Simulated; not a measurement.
# Mg on a Pb site in TePb

Computed with a plane-wave PAW code (scalar-relativistic, PAW set soft_2): PBEsol, no spin polarisation, 420 eV cutoff, k-mesh 2×2×2 shifted by half a step.

The relaxed host crystal (Kohn–Sham gap 0.65 eV):

```
CELL_PARAMETERS angstrom
0.00000 3.22275 3.22275
3.22275 0.00000 3.22275
3.22275 3.22275 0.00000
ATOMIC_POSITIONS crystal
Te 0.00000 0.00000 0.00000
Pb 0.50000 0.50000 0.50000
```

Supercell of 32 atoms, rows of the matrix [[1,1,-3],[-3,1,1],[1,1,1]] times the cell vectors; Mg on a Pb site at (0.500, 0.500, 0.500) in fractions of the cell above. Atoms are relaxed at the host's cell.

Distances from the Mg atom (Å), by shell of the perfect crystal:

```
shell  perfect crystal  relaxed, charge 0
 6 Te             3.22               3.09
```

```
charge  gap of the cell on the mesh (eV)           carriers
     0                              1.28  none in the bands
```

On this mesh the host's own supercell has a gap of 1.67 eV.

Formation energy of the neutral defect: -0.60 eV, taking atoms from and to the elements' standard states (no corrections for gases), so it belongs to those chemical potentials alone.

A negative value doesn't mean that the atoms enter by themselves: with the elements as reservoirs, compounds of them would form first.

Relaxed cell at charge 0:

```
TePb Mg_Pb charge 0
1.0
    -6.4455   -6.4455    6.4455
     6.4455   -6.4455   -6.4455
     6.4455    6.4455    6.4455
Te Mg Pb
16 1 15
Direct
  0.2500 0.9893 0.7393
  0.0000 0.0000 0.0000
  0.4893 0.7500 0.7393
  0.2500 0.7500 0.0000
  0.0107 0.7500 0.2607
  0.7500 0.0000 0.2500
  0.4893 0.9893 0.5000
  0.0000 0.2500 0.7500
  0.7500 0.5000 0.7500
  0.5000 0.5000 0.0000
  0.2500 0.5107 0.2607
  0.0107 0.5107 0.5000
  0.7500 0.7500 0.5000
  0.7500 0.2500 0.0000
  0.5000 0.2500 0.2500
  0.2500 0.2500 0.5000
  0.2500 0.7500 0.5000
  0.0007 0.7500 0.7493
  0.4993 0.5007 0.5000
  0.2500 0.5007 0.7493
  0.0007 0.5007 0.0014
  0.7500 0.7500 0.0000
  0.4993 0.7500 0.2507
  0.0007 0.9993 0.5000
  0.7500 0.2500 0.5000
  0.4993 0.2486 0.7493
  0.2500 0.2500 0.0000
  0.0007 0.2514 0.2507
  0.7514 0.5007 0.2507
  0.7486 0.9993 0.7493
  0.4993 0.9993 0.9986
  0.2500 0.9993 0.2507
```

Caveats: semilocal functionals make gaps too small, which shifts levels too; small supercell, so energies and levels can be off by tenths of an eV; the atoms kept the symmetry of the start, so a distorted state could lie lower.

Mg replaces Pb as an isovalent divalent cation, so the neutral cell has no carriers in the bands. The six Te neighbours move inward from 3.22 to 3.09 Å, as expected for the smaller Mg ion, while the surrounding lattice resists further contraction. The formation energy of -0.60 eV fits the strongly electropositive character of Mg, which favours bonding to Te over remaining in the metal.

The drop in the sampled gap from 1.67 to 1.28 eV runs against the known widening of the PbTe gap on alloying with Mg. The mesh misses the band extrema at L, so the drop probably reflects mixing and splitting of folded host bands, or a Mg-related state away from L, and is no evidence that the fundamental gap narrows. The host gap of 0.65 eV is itself larger than experiment, mainly because spin-orbit coupling, which lowers the Pb 6p conduction states, is absent.

Cost: 4 of the runs behind this (inputs of 2 to 32 atoms) needed 1.2 to 27 s of wall time each, on 8 threads of Arm Neoverse V2. For example: PBEsol cell relaxation (2 atoms), 1.9 s; PBEsol single point (32 atoms), 6.2 s; PBEsol relaxation (32 atoms), 27 s. Launch command: `dft run input.yaml --threads 8 --pin off --max-ram 16384MiB --backend cpu --events-out ev --progress --plain --runs-dir out`. Each time covers all that its run computed. The machines were shared, and the program was a development build.
